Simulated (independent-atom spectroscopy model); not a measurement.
Model calculation of the refractive index n = 1 − δ + i β from Henke atomic scattering factors, independent atoms; the tables cover 30 eV to 30 keV.

The intended calculation: Al₉Ir₂, density 5.886 g/cm³, photon energy 12398.4 eV.

Q: This was typed. What does the program do?

```yaml
formula: Al9Ir2
density: -5.886   # g/cm3
photon_energy: 12398.4   # eV
```

A: It refuses the input: density must be positive. The density has a minus sign. The sound input gives δ = 6.522e-06 and β = 4.579e-07.
